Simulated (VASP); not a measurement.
# HgSe: molecular dynamics at constant energy

HgSe, F-43m (no. 216), 8 atoms in the cell. PBE, molecular dynamics; PAW potentials Hg, Se (PBE set).

Ensemble: NVE; Starting temperature (K): 1600.

## Input

INCAR:
```
SYSTEM = HgSe
GGA      = PE             ! functional
PREC     = Normal         ! precision mode
ENCUT    = 240            ! plane-wave cutoff, eV
EDIFF    = 1E-6           ! SCF threshold, eV
NELMIN   = 4            
NELM     = 60             ! most SCF steps
ALGO     = Normal         ! electronic algorithm
LREAL    = Auto         
LASPH    = .True.         ! aspherical terms in the spheres
ISMEAR   = 0              ! smearing method
SIGMA    = 0.05           ! smearing width, eV
ISYM     = 0            
LWAVE    = .False.        ! write WAVECAR
LCHARG   = .False.        ! write CHGCAR
IBRION   = 0              ! ionic algorithm
NSW      = 60             ! ionic steps
POTIM    = 3.0            ! step
TEBEG    = 1600         
ISIF     = 2              ! what is computed and relaxed
RANDOM_SEED= 370540 0 0   
MDALGO   = 1            
ANDERSEN_PROB= 0.0          
KPAR     = 2             
```

KPOINTS:
```
k-points
0
Monkhorst-Pack
  2 2 2
```

POSCAR:
```
HgSe
1.0
    6.0780000000      0.0000000000      0.0000000000
    0.0000000000      6.0780000000      0.0000000000
    0.0000000000      0.0000000000      6.0780000000
Hg Se
4 4
Direct
    0.0000000000      0.0000000000      0.0000000000
    0.0000000000      0.5000000000      0.5000000000
    0.5000000000      0.0000000000      0.5000000000
    0.5000000000      0.5000000000      0.0000000000
    0.2500000000      0.2500000000      0.2500000000
    0.2500000000      0.7500000000      0.7500000000
    0.7500000000      0.2500000000      0.7500000000
    0.7500000000      0.7500000000      0.2500000000
```

Commands:
```
cat potpaw_PBE.64/Hg/POTCAR potpaw_PBE.64/Se/POTCAR > POTCAR
mpirun -np 2 vasp_std > vasp.out
```

## Result

- Rise of the mean potential energy above the start (meV/atom): 72.3
- Mean temperature (K): 962
- Standard error of the mean temperature (K): 102.5
- Electronic steps per ionic step after the first: 4.1

Course of the run:

| Time (fs) | Temperature (K) | Potential energy less the first (meV/atom) |
|---|---|---|
| 3 | 1600 | 0.0 |
| 18 | 1340 | 29.5 |
| 30 | 902 | 79.2 |
| 45 | 520 | 122.4 |
| 57 | 551 | 118.9 |
| 72 | 826 | 87.7 |
| 84 | 999 | 68.0 |
| 99 | 1034 | 64.1 |
| 111 | 959 | 72.6 |
| 126 | 884 | 81.2 |
| 138 | 911 | 78.1 |
| 153 | 1017 | 66.1 |
| 165 | 1082 | 58.7 |
| 180 | 1087 | 58.2 |

The mean temperature lies below the starting 1600 K, since the atoms start on their sites and part of their kinetic energy turns into potential energy.

REPORT:
```
MDALGO =   1
         ANDERSEN_PROB =  0.00000000
               SCALING =       0
                 CNEXP =     9.000   14.000
           RANDOM_SEED =            370540                0                0

   original number of atomic DOF:         21
   number of independent constraints:      0
   number of active DOF:                  21

========================================
         MD step No.       1
========================================

  Atomic velocities initialized by STEP_tb

  >Energies
                    E_tot             E_pot             E_kin               EPS                ES
   e_b>   -0.14262397E+02   -0.15710117E+02    0.14477207E+01    0.00000000E+00    0.00000000E+00

  >Temperature
               T_sim     T_inst
   tmprt>   1600.000   1600.000

  >Thermostat, num. of collisions:                0

           RANDOM_SEED =            370540               96                0

[... steps left out ...]

========================================
         MD step No.      60
========================================

  >Energies
                    E_tot             E_pot             E_kin               EPS                ES
   e_b>   -0.14261008E+02   -0.15244845E+02    0.98383756E+00    0.00000000E+00    0.00000000E+00

  >Temperature
               T_sim     T_inst
   tmprt>   1600.000   1087.323

  >Thermostat, num. of collisions:                0

           RANDOM_SEED =            370540             2928                0
```

OSZICAR:
```
N       E                     dE             d eps       ncg     rms          rms(c)
DAV:   1     0.337562589324E+03    0.33756E+03   -0.22542E+04   352   0.812E+02
DAV:   2     0.159583586890E+01   -0.33597E+03   -0.33011E+03   391   0.249E+02
DAV:   3    -0.168098534201E+02   -0.18406E+02   -0.18288E+02   424   0.558E+01
DAV:   4    -0.170149950831E+02   -0.20514E+00   -0.20483E+00   397   0.590E+00
DAV:   5    -0.170169912699E+02   -0.19962E-02   -0.19938E-02   400   0.564E-01    0.163E+01
DAV:   6    -0.157449879198E+02    0.12720E+01   -0.29514E+00   423   0.140E+01    0.124E+01
DAV:   7    -0.157323196876E+02    0.12668E-01   -0.14380E+00   359   0.506E+00    0.448E+00
DAV:   8    -0.157117875966E+02    0.20532E-01   -0.25219E-01   362   0.375E+00    0.797E-01
DAV:   9    -0.157099561189E+02    0.18315E-02   -0.30147E-02   362   0.148E+00    0.289E-01
DAV:  10    -0.157100568898E+02   -0.10077E-03   -0.13463E-03   394   0.227E-01    0.842E-02
DAV:  11    -0.157102958399E+02   -0.23895E-03   -0.15775E-03   411   0.278E-01    0.783E-02
DAV:  12    -0.157101088770E+02    0.18696E-03   -0.73688E-04   411   0.216E-01    0.176E-02
[... left out ...]
     58 T=  1093. E= -.14261115E+02 F= -.15250341E+02 E0= -.15250341E+02  EK= 0.98923E+00 SP= 0.00E+00 SK= 0.00E+00
     59 T=  1091. E= -.14261114E+02 F= -.15248369E+02 E0= -.15248369E+02  EK= 0.98726E+00 SP= 0.00E+00 SK= 0.00E+00
[... last step whole ...]
       N       E                     dE             d eps       ncg     rms          rms(c)
DAV:   1    -0.152448302256E+02    0.35393E-02   -0.13529E-02   578   0.123E+00    0.108E-02
DAV:   2    -0.152448454768E+02   -0.15251E-04   -0.15847E-04   350   0.618E-02    0.730E-03
DAV:   3    -0.152448454213E+02    0.55558E-07   -0.94001E-07   224   0.606E-03    0.452E-03
DAV:   4    -0.152448453289E+02    0.92375E-07   -0.34413E-07   181   0.312E-03
     60 T=  1087. E= -.14261008E+02 F= -.15244845E+02 E0= -.15244845E+02  EK= 0.98384E+00 SP= 0.00E+00 SK= 0.00E+00
```

Limits: 180 fs of 8 atoms are too short for converged averages.

VASP 6.6.1 took 170 s on 2 cores (AMD EPYC 7R13 (Zen 3)), a shared host.
